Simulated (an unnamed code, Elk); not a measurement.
Li2Se: Fourier components of the all-electron density

```
CELL_PARAMETERS angstrom
0.00000 3.00250 3.00250
3.00250 0.00000 3.00250
3.00250 3.00250 0.00000
ATOMIC_POSITIONS crystal
Li 0.25000 0.25000 0.25000
Li 0.75000 0.75000 0.75000
Se 0.00000 0.00000 0.00000
```

Atoms are numbered in the order listed.

Conventional cell: a = 6.005 Å, b = 6.005 Å, c = 6.005 Å, α = 90.00°, β = 90.00°, γ = 90.00°. Around Li (atom 1) lie 4 Se at 2.60 Å. Se (atom 3) is surrounded by 8 Li at 2.60 Å.

The cell is COD entry 1011373, as deposited and not checked against the literature; nothing was relaxed.

The calculation used Elk 11.2.3 with local patches, DFT, PBE, all-electron APW+lo, Dirac cores, scalar-relativistic bands.

Numerical set-up: a Γ-centred 8×8×8 k mesh, Fermi–Dirac smearing of 0.0136 eV, R·Kmax = 8 on the mean sphere radius, lmax = 10, no spin polarisation; the unnamed code's LAPW agrees with Elk's plain run of this crystal within 0.15 eV in the gap (where the two part, Elk's levels and gaps are left out).

|F| is in electrons for the cell listed above (3 atoms), for atoms at rest (no thermal factor, no anomalous dispersion); h k l refer to that cell's reciprocal vectors, one member of each set of equal d and |F|.

```csv
h k l,count,d (Å),sin θ/λ (1/Å),F modulus (e)
0 1 0,8,3.4670,0.144,29.70
0 1 1,6,3.0025,0.167,?
2 1 1,12,2.1231,0.236,28.77
0 1 2,24,1.8106,0.276,23.95
2 0 0,8,1.7335,0.288,?
0 2 2,6,1.5012,0.333,?
1 -2 0,24,1.3776,0.363,21.32
1 2 3,24,1.3428,0.372,18.38
2 3 3,24,1.2258,0.408,22.53
3 1 3,24,1.1557,0.433,19.38
0 3 0,8,1.1557,0.433,19.38
2 2 4,12,1.0615,0.471,20.56
```

Q: Fill in the row 0 2 2.

A: |F| = 24.99 e.

Q: Fill in the row 0 1 1.

A: |F| = 24.80 e.

Q: Fill in the row 2 0 0.

A: |F| = 20.51 e.

Q: What is F(000)?

A: The number of electrons in the cell, 40.

Wall times with 3 atoms in the input: unnamed code, 9.6 s, on one thread (processor not recorded). The unnamed code was a development build.
